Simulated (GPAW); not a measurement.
# HfN (Fm-3m) in GPAW: a series of runs, part 2 of 2

GPAW 26.7.0. Earlier steps stand in the parts before.

## (3) Band structure, LDA, non-collinear spin, zero start, spin-orbit coupling

The input, run.py:

```python
import spglib
from ase import Atoms
from ase.dft.bandgap import bandgap
from ase.io import read, write
from ase.parallel import parprint
from gpaw import GPAW, PW

atoms = read('HfN.cif')
cell, positions, numbers = spglib.find_primitive(
    (atoms.cell[:], atoms.get_scaled_positions(), atoms.numbers), symprec=1e-4)
atoms = Atoms(numbers, cell=cell, scaled_positions=positions, pbc=True)

calc = GPAW(mode=PW(800),
            xc='LDA',
            kpts={'size': (4, 4, 4), 'gamma': True},
            occupations={'name': 'fermi-dirac', 'width': 0.05},
            magmoms=[[0.0, 0.0, 0.0], [0.0, 0.0, 0.0]],
            soc=True,
            symmetry='off',
            nbands=32,
            convergence={'density': 1e-05, 'energy': 1e-05},
            maxiter=150,
            txt='gpaw.txt')
atoms.calc = calc
energy = atoms.get_potential_energy()
forces = atoms.get_forces()
calc.write('gs.gpw')
write('result.traj', atoms)
parprint(f'Energy: {energy:.6f} eV')
parprint('Forces (eV/A):')
parprint(forces.round(4))
parprint('Moments:')
parprint(calc.get_non_collinear_magnetic_moments().round(3))
parprint('Fermi level:', round(calc.get_fermi_level(), 4), 'eV')
parprint(f'Gap: {bandgap(calc)[0]:.4f} eV, direct: {bandgap(calc, direct=True)[0]:.4f} eV')

path = atoms.cell.bandpath('GXWKGLUWLK,UX', npoints=60, eps=1e-4)
bs_calc = calc.fixed_density(kpts=path, symmetry='off', nbands=50,
                             convergence={'bands': 'CBM+6.0', 'eigenstates': 1e-6}, txt='bands.txt')
bs = bs_calc.band_structure()
bs.write('bs.json')
parprint(f'Gap on the path: {bandgap(bs_calc)[0]:.4f} eV')
```

The input, HfN.cif:

```cif
data_HfN
_cell_length_a 4.51200000
_cell_length_b 4.51200000
_cell_length_c 4.51200000
_cell_angle_alpha 90.00000000
_cell_angle_beta 90.00000000
_cell_angle_gamma 90.00000000
_space_group_name_H-M_alt 'Fm-3m'
_space_group_name_Hall '-F 4 2 3'
_space_group_IT_number 225
loop_
_space_group_symop_operation_xyz
'x,y,z'
'-x,-y,-z'
'-y,x,z'
'y,-x,-z'
'-x,-y,z'
'x,y,-z'
'y,-x,z'
'-y,x,-z'
'x,-y,-z'
'-x,y,z'
'-y,-x,-z'
'y,x,z'
'-x,y,-z'
'x,-y,z'
'y,x,-z'
'-y,-x,z'
'z,x,y'
'-z,-x,-y'
'z,-y,x'
'-z,y,-x'
'z,-x,-y'
'-z,x,y'
'z,y,-x'
'-z,-y,x'
'-z,x,-y'
'z,-x,y'
'-z,-y,-x'
'z,y,x'
'-z,-x,y'
'z,x,-y'
'-z,y,x'
'z,-y,-x'
'y,z,x'
'-y,-z,-x'
'x,z,-y'
'-x,-z,y'
'-y,z,-x'
'y,-z,x'
'-x,z,y'
'x,-z,-y'
'-y,-z,x'
'y,z,-x'
'-x,-z,-y'
'x,z,y'
'y,-z,-x'
'-y,z,x'
'x,-z,y'
'-x,z,-y'
'x,y+1/2,z+1/2'
'-x,-y+1/2,-z+1/2'
'-y,x+1/2,z+1/2'
'y,-x+1/2,-z+1/2'
[... 63 lines left out ...]
'-z+1/2,y,-x+1/2'
'z+1/2,-x,-y+1/2'
'-z+1/2,x,y+1/2'
'z+1/2,y,-x+1/2'
'-z+1/2,-y,x+1/2'
'-z+1/2,x,-y+1/2'
'z+1/2,-x,y+1/2'
'-z+1/2,-y,-x+1/2'
'z+1/2,y,x+1/2'
'-z+1/2,-x,y+1/2'
'z+1/2,x,-y+1/2'
'-z+1/2,y,x+1/2'
'z+1/2,-y,-x+1/2'
'y+1/2,z,x+1/2'
'-y+1/2,-z,-x+1/2'
'x+1/2,z,-y+1/2'
'-x+1/2,-z,y+1/2'
'-y+1/2,z,-x+1/2'
'y+1/2,-z,x+1/2'
'-x+1/2,z,y+1/2'
'x+1/2,-z,-y+1/2'
'-y+1/2,-z,x+1/2'
'y+1/2,z,-x+1/2'
'-x+1/2,-z,-y+1/2'
'x+1/2,z,y+1/2'
'y+1/2,-z,-x+1/2'
'-y+1/2,z,x+1/2'
'x+1/2,-z,y+1/2'
'-x+1/2,z,-y+1/2'
'x+1/2,y+1/2,z'
'-x+1/2,-y+1/2,-z'
'-y+1/2,x+1/2,z'
'y+1/2,-x+1/2,-z'
'-x+1/2,-y+1/2,z'
'x+1/2,y+1/2,-z'
'y+1/2,-x+1/2,z'
'-y+1/2,x+1/2,-z'
'x+1/2,-y+1/2,-z'
'-x+1/2,y+1/2,z'
'-y+1/2,-x+1/2,-z'
'y+1/2,x+1/2,z'
'-x+1/2,y+1/2,-z'
'x+1/2,-y+1/2,z'
'y+1/2,x+1/2,-z'
'-y+1/2,-x+1/2,z'
'z+1/2,x+1/2,y'
'-z+1/2,-x+1/2,-y'
'z+1/2,-y+1/2,x'
'-z+1/2,y+1/2,-x'
'z+1/2,-x+1/2,-y'
'-z+1/2,x+1/2,y'
'z+1/2,y+1/2,-x'
'-z+1/2,-y+1/2,x'
'-z+1/2,x+1/2,-y'
'z+1/2,-x+1/2,y'
'-z+1/2,-y+1/2,-x'
'z+1/2,y+1/2,x'
'-z+1/2,-x+1/2,y'
'z+1/2,x+1/2,-y'
'-z+1/2,y+1/2,x'
'z+1/2,-y+1/2,-x'
'y+1/2,z+1/2,x'
'-y+1/2,-z+1/2,-x'
'x+1/2,z+1/2,-y'
'-x+1/2,-z+1/2,y'
'-y+1/2,z+1/2,-x'
'y+1/2,-z+1/2,x'
'-x+1/2,z+1/2,y'
'x+1/2,-z+1/2,-y'
'-y+1/2,-z+1/2,x'
'y+1/2,z+1/2,-x'
'-x+1/2,-z+1/2,-y'
'x+1/2,z+1/2,y'
'y+1/2,-z+1/2,-x'
'-y+1/2,z+1/2,x'
'x+1/2,-z+1/2,y'
'-x+1/2,z+1/2,-y'
loop_
_atom_site_label
_atom_site_type_symbol
_atom_site_symmetry_multiplicity
_atom_site_Wyckoff_symbol
_atom_site_fract_x
_atom_site_fract_y
_atom_site_fract_z
_atom_site_occupancy
Hf1 Hf 4 a 0.0000000000 0.0000000000 0.0000000000 1
N1 N 4 b 0.5000000000 0.0000000000 0.0000000000 1
```

Potentials or basis: the program's PAW data sets (release 1.2.1) made for this functional, pw.

Run with:

```sh
$ OMP_NUM_THREADS=1 mpirun -n 4 gpaw python run.py
```

gpaw.txt:

```text
__  _  _
 | _ |_)|_||  |
 |__||  | ||/\| - 26.7.0

Input parameters:
  mode=PW(ecut=800.0),
  convergence={'density': 1e-05, 'energy': 1e-05},
  kpts=MonkhorstPack(size=(4, 4, 4), gamma=True),
  magmoms=array([[0., 0., 0.],
         [0., 0., 0.]]),
  maxiter=150,
  nbands=32,
  occupations=Occupations(name='fermi-dirac', width=0.05),
  soc=True,
  symmetry=Symmetry(point_group=False, time_reversal=False),
  xc=XC(name='LDA')

Diagonalizing LCAO Hamiltonian
Converting LCAO to pw mode

              N

       Hf

Atoms  # Å, Bohr magnetons
|   | symbol |        x |        y |        z |    initial magnetic moments |
|---|--------|----------|----------|----------|-----------------------------|
| 0 |     Hf | 0.000000 | 0.000000 | 0.000000 | ( 0.0000,  0.0000,  0.0000) |
| 1 |      N | 2.256000 | 2.256000 | 2.256000 | ( 0.0000,  0.0000,  0.0000) |

Unit cell  # Å
| periodic |        x |        y |        z |  lengths |    angles |
|----------|----------|----------|----------|----------|-----------|
|      yes | 0.000000 | 2.256000 | 2.256000 | 3.190466 | 60.000000 |
|      yes | 2.256000 | 0.000000 | 2.256000 | 3.190466 | 60.000000 |
|      yes | 2.256000 | 2.256000 | 0.000000 | 3.190466 | 60.000000 |

Number of symmetries: 1
Symmetry operations  # r_c * U_cc + t_c -> r_c
|   | kind |            matrix            |
|---|------|------------------------------|
| 0 |  E   |  1, 0, 0,  0, 1, 0,  0, 0, 1 |

BZ-sampling:
  Number of BZ points: 64
  Number of IBZ points: 64

  Monkhorst-Pack size: [4, 4, 4]
  Monkhorst-Pack shift: [0.125, 0.125, 0.125]

K-points  # in reciprocal-cell coordinates
|     |                                coordinates |     weight |
|-----|--------------------------------------------|------------|
|   0 | ( -0.25000000,  -0.25000000,  -0.25000000) | 0.01562500 |
|   1 | ( -0.25000000,  -0.25000000,   0.00000000) | 0.01562500 |
|   2 | ( -0.25000000,  -0.25000000,   0.25000000) | 0.01562500 |
|   3 | ( -0.25000000,  -0.25000000,   0.50000000) | 0.01562500 |
|   4 | ( -0.25000000,   0.00000000,  -0.25000000) | 0.01562500 |
|   5 | ( -0.25000000,   0.00000000,   0.00000000) | 0.01562500 |
|   6 | ( -0.25000000,   0.00000000,   0.25000000) | 0.01562500 |
|   7 | ( -0.25000000,   0.00000000,   0.50000000) | 0.01562500 |
|   8 | ( -0.25000000,   0.25000000,  -0.25000000) | 0.01562500 |
|   9 | ( -0.25000000,   0.25000000,   0.00000000) | 0.01562500 |
| ... |                                            |            |
|  63 | (  0.50000000,   0.50000000,   0.50000000) | 0.01562500 |

Plane wave coefficients: 1243
Cutoff: 800.0 eV

Spin-components: 4 (non-collinear spins)
Bands:           64
Projectors:      11
Spin-degeneracy: 1
Datatype:        complex128

Parallelization:
  kpt:    4
  domain: 1
  band:   1

Density:
  Valence electrons: 17.0
  Components: 4
  Grid points: [21 21 21]
  Charge: 0.0  # |e|

Potential:
  Grid points: [21 21 21]

species:
  Hf:
    name:    Hafnium
    Z:       72.0
    valence: 12
    core:    60
    charge:  0.0  # [|e|]
    compensation charges:
      type: gauss
      rc: 0.41  # [Å]
      lmax: 2
    cutoffs:
      filter: 2.36  # [Å]
      core: 4.02  # [Å]
    projectors
    | kind |    occ | energy [eV] | rcut [Å] |
    |------|--------|-------------|----------|
    |   5s |  2.000 |     -66.988 |    1.397 |
    |   6s |  2.000 |      -5.250 |    1.397 |
    |   5p |  6.000 |     -35.740 |    1.307 |
    |   6p |  0.000 |      -1.470 |    1.307 |
    |   5d |  2.000 |      -2.880 |    1.334 |
    |    d |        |      24.331 |    1.334 |

    Using partial waves for Hf as LCAO basis

  N:
    name:    Nitrogen
    Z:       7.0
    valence: 5
    core:    2
    charge:  0.0  # [|e|]
    compensation charges:
      type: gauss
      rc: 0.18  # [Å]
      lmax: 2
    cutoffs:
      filter: 1.11  # [Å]
      core: 0.96  # [Å]
    projectors
    | kind |    occ | energy [eV] | rcut [Å] |
    |------|--------|-------------|----------|
    |   2s |  2.000 |     -18.420 |    0.603 |
    |   2p |  3.000 |      -7.237 |    0.529 |
    |    s |        |       8.791 |    0.603 |
    |    p |        |      19.974 |    0.529 |
    |    d |        |       0.000 |    0.577 |

    Using partial waves for N as LCAO basis

Reference energy: -411112.202932  # eV

eigensolver:
  PPCG
  Converge bands: occupied
  niter=2

density mixing:
  MSR1-Mixer
  Pratt-step length: 0.05
  Maximum mixing coefficient: 0.75
  Old densities: 10
  SVD Regularization: 0.005
  Good broyden scale: 1.0
  Trust region scale: 1.0
  Backstep threshold: 4.0
  History deletion threshold: 6.0
  Fourier metric: weight=20.0, sigma=0.015

occupation numbers:
  Fermi-Dirac:
    width: 0.0500  # eV

poisson solver:
  ecut: 6400.0  # eV

xc functional:
  name: None

convergence criteria:
- Maximum integral of absolute [dens]ity change: 1e-05 electrons / valence electron
- Maximum [total energy] change in last 3 cyles: 1e-05 eV / valence electron
- Maximum integral of absolute [eigenst]ate change: 4e-08 eV^2 / valence electron
maximum number of iterations: 150

SCF iterations
|iter     | |      energy | eigst |  dens |
|---------|-|-------------|-------|-------|
|iter:   1| |  -24.184710 | +0.75 |       | +0.0,+0.0,+0.0|
|iter:   2| |  -23.900215 | -1.18 | -0.90 | +0.0,+0.0,+0.0|
|iter:   3| |  -22.613982 | -2.36 | -0.97 | -0.0,-0.0,-0.0|
|iter:   4| |  -22.618528 | -4.11 | -1.58 | -0.0,-0.0,-0.0|
|iter:   5| |  -22.624855 | -3.74 | -1.78 | -0.0,-0.0,-0.0|
|iter:   6| |  -22.624837 | -6.21 | -3.17 | -0.0,-0.0,-0.0|
|iter:   7| |  -22.624852c| -6.95 | -3.46 | -0.0,-0.0,-0.0|
|iter:   8| |  -22.624852c| -7.53c| -4.31 | -0.0,-0.0,-0.0|
|iter:   9| |  -22.624853c| -8.43c| -4.77 | -0.0,-0.0,-0.0|
|iter:  10| |  -22.624853c| -9.73c| -5.16c| -0.0,-0.0,-0.0|

Converged in 10 steps
Energy contributions relative to reference atoms: (reference = -411112.202932)

Energy contributions:
  Kinetic:          15.631287
  Coulomb:         -15.135334
  Zero:             -0.241533
  External:          0.000000
  Xc:              -20.593816
  Entropy:          -0.013004
  Spinorbit:        -2.278955
  ----------------------------
  Free energy:     -22.631354
  Extrapolated:    -22.624853

dipole moment: (-16.402876, -16.402876, -16.402876)  # |e|*Ang

Total magnetic moment: (-0.000023, -0.000011, -0.000026)

Local magnetic moments
|         x |         y |         z |
|-----------|-----------|-----------|
| -0.000014 | -0.000007 | -0.000016 |  # Hf   0
|  0.000000 |  0.000001 |  0.000000 |  # N    1

Fermi level: 13.015
Eigenvalues  # (at kpt = [-0.250, -0.250, -0.250])
| band index |      eig [eV] | occ [0-1] |
|------------|---------------|-----------|
|          0 |       -48.995 |     1.000 |
|        ... |               |           |
|          8 |        -2.390 |     1.000 |
|          9 |        -2.390 |     1.000 |
|         10 |         7.172 |     1.000 |
|         11 |         7.172 |     1.000 |
|         12 |         8.546 |     1.000 |
|         13 |         8.546 |     1.000 |
[... 8 lines left out ...]
|         22 |        18.327 |     0.000 |
|         23 |        18.327 |     0.000 |
|        ... |               |           |
|         63 |        61.320 |     0.000 |

No gap
No difference between direct/indirect transitions

Forces  # eV/Ang
|        x |       y |        z |
|----------|---------|----------|
| -0.00000 | 0.00000 | -0.00000 |  # Hf   0
| -0.00000 | 0.00000 |  0.00000 |  # N    1

# Writing to gs.gpw (mode='')
```

Hardware: 4 MPI ranks of Arm Neoverse N1, shared host.

What came out:

```yaml
Free_energy: -22.6314 eV
Band_gap_along_the_path: none (metal or under the smearing width)
Net_moment: 0.00 μB per cell
```

Levels at the corners of the path, in eV from the Fermi level:
| point | band 12 | band 13 | band 14 | band 15 | band 16 | band 17 | band 18 | band 19 | band 20 | band 21 |
| --- | --- | --- | --- | --- | --- | --- | --- | --- | --- | --- |
| Γ | -2.56 | -2.31 | -2.31 | -2.31 | -2.31 | 0.00 | 0.00 | 0.00 | 0.00 | 0.31 |
| X | -4.90 | -3.31 | -3.31 | -3.14 | -3.14 | -2.80 | -2.80 | 4.50 | 4.50 | 5.61 |
| W | -5.61 | -5.21 | -5.21 | -4.47 | -4.47 | 1.58 | 1.58 | 1.72 | 1.72 | 5.72 |
| K | -5.85 | -4.88 | -4.88 | -4.28 | -4.28 | -0.32 | -0.32 | 4.33 | 4.33 | 4.91 |
| Γ | -2.56 | -2.31 | -2.31 | -2.31 | -2.31 | 0.00 | 0.00 | 0.00 | 0.00 | 0.31 |
| L | -8.33 | -5.67 | -5.67 | -5.62 | -5.62 | 3.72 | 3.72 | 4.07 | 4.07 | 4.32 |
| U | -5.85 | -4.88 | -4.88 | -4.28 | -4.28 | -0.32 | -0.32 | 4.33 | 4.33 | 4.91 |
| W | -5.61 | -5.21 | -5.21 | -4.47 | -4.47 | 1.58 | 1.58 | 1.72 | 1.72 | 5.72 |
| L | -8.33 | -5.67 | -5.67 | -5.62 | -5.62 | 3.72 | 3.72 | 4.07 | 4.07 | 4.32 |
| K | -5.85 | -4.88 | -4.88 | -4.28 | -4.28 | -0.32 | -0.32 | 4.33 | 4.33 | 4.91 |
| U | -5.85 | -4.88 | -4.88 | -4.28 | -4.28 | -0.32 | -0.32 | 4.33 | 4.33 | 4.91 |
| X | -4.90 | -3.31 | -3.31 | -3.14 | -3.14 | -2.80 | -2.80 | 4.50 | 4.50 | 5.61 |

Moments on the atoms (μB; x, y, z):
```
Hf  0.00 0.00 0.00
N   0.00 0.00 0.00
```

Caveat: the k mesh is coarse (spacing up to 0.60 Å⁻¹), so the values aren't converged; this program's spin-orbit splittings come out too wide for heavy elements.
